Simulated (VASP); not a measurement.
The system is HgO.

```
CELL_PARAMETERS angstrom
0.00000 2.46688 2.46688
2.46688 0.00000 2.46688
2.46688 2.46688 0.00000
ATOMIC_POSITIONS crystal
Hg 0.00000 0.00000 0.00000
O 0.50000 0.50000 0.50000
```

The cell comes from a database or a generator and needn't be the stable form of this composition.

| Item | Value |
| --- | --- |
| Program | VASP 6.6.1 |
| Task | single point |
| Functional | PBE |
| Potentials or basis | VASP PAW PBE potentials, release 64 (Hg, O) |
| Cutoff | 520 eV |
| k mesh | 9 × 9 × 9 |
| Occupations | fermi-dirac, width 0.05 eV |
| Spin | no spin polarisation |

On this cell: pressure 0.1 GPa; largest force zero by symmetry; band gap on the k mesh none (metal or under the smearing width).

The same run follows on a disturbed copy (atoms moved at random, drawn with an rms of 0.05 Å):

```xyz
2
Lattice="0.0000 2.4669 2.4669 2.4669 0.0000 2.4669 2.4669 2.4669 0.0000" Properties=species:S:1:pos:R:3 pbc="T T T"
Hg    0.0165   -0.0085   -0.0012
O     2.5231    2.4856    2.4910
```

Question: What does the disturbed cell give?

Answer: The energy (extrapolated to zero smearing) moves by +1.4 meV/atom; pressure 0.2 GPa; largest force 0.103 eV/Å; band gap on the k mesh none (metal or under the smearing width).

Forces in eV/Å, atoms in the order of the input:
```
Hg   0.076  0.051  0.048
O   -0.076 -0.051 -0.048
```

Stress tensor (GPa, compression positive):
```
 0.25 -0.04 -0.04
-0.04  0.16 -0.03
-0.04 -0.03  0.15
```

Run times: of two timed runs behind this (PBE single point; inputs of 2 atoms), the shorter needed 9 s of wall time and the longer 80 s, on one MPI rank of Intel Xeon 6975P-C (Granite Rapids). Launch command: `mpirun -np 1 vasp_std > vasp.out`. The hosts were shared with other jobs.
